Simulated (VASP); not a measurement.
# Find the fault: ZnS, vacuum levels of a slab or layer

ZnS, slab, 8 atoms in the cell. PBE; PAW potentials Zn, S (PBE set).

The electronic loop stops at its limit of 150 steps (NELM) without converging; the working input needs 30.

The input:

INCAR:
```
  PREC = Accurate
  ENCUT = 360
  EDIFF = 1E-6
  ISMEAR = 0
  SIGMA = 0.1
  LREAL = False
  LASPH = True
  ALGO = Normal
  NELM = 150
  LWAVE = False
  LCHARG = False
  GGA = PE
  KPAR = 4
  LVHAR = True
  LVACPOTAV = True
  LDIPOL = True
  IDIPOL = 3
  DIPOL = 0.5 0.5 0.0
  AMIN = 0.01
```

KPOINTS:
```
Automatic mesh
0
Gamma
  7 7 1
  0 0 0
```

POSCAR:
```
ZnS
1.0
    3.8440133509      0.0000000000      0.0000000000
   -1.9220066754      3.3290132143      0.0000000000
    0.0000000000      0.0000000000     25.2459570802
Zn S
4 4
Direct
    0.6666666700      0.3333333300      0.3284162375
    0.3333333300      0.6666666700      0.4532517351
    0.6666666700      0.3333333300      0.5780872327
    0.3333333300      0.6666666700      0.7029227303
    0.6666666700      0.3333333300      0.4219127673
    0.3333333300      0.6666666700      0.2970772697
    0.6666666700      0.3333333300      0.6715837625
    0.3333333300      0.6666666700      0.5467482649
```

Commands:
```
cat potpaw_PBE.64/Zn/POTCAR potpaw_PBE.64/S/POTCAR > POTCAR
mpirun -np 4 vasp_std > vasp.out
```

## Answer

Cause: centre for the dipole put into the vacuum's far side. DIPOL names the slab's centre. The potential step of the correction lies half a cell from there, and here it cuts through the slab.

Changes that mend it:
```
- DIPOL = 0.5 0.5 0.0
+ DIPOL = 0.5 0.5 0.5
```

Cost: 3 timed runs behind this (1 unconverged or failed) lasted 21 s to 18 min of wall time each, on 4 MPI ranks of Intel Xeon 6975P-C (Granite Rapids). Of these: PBE relaxation, 18 min. The hosts were shared with other jobs, which can slow a run.
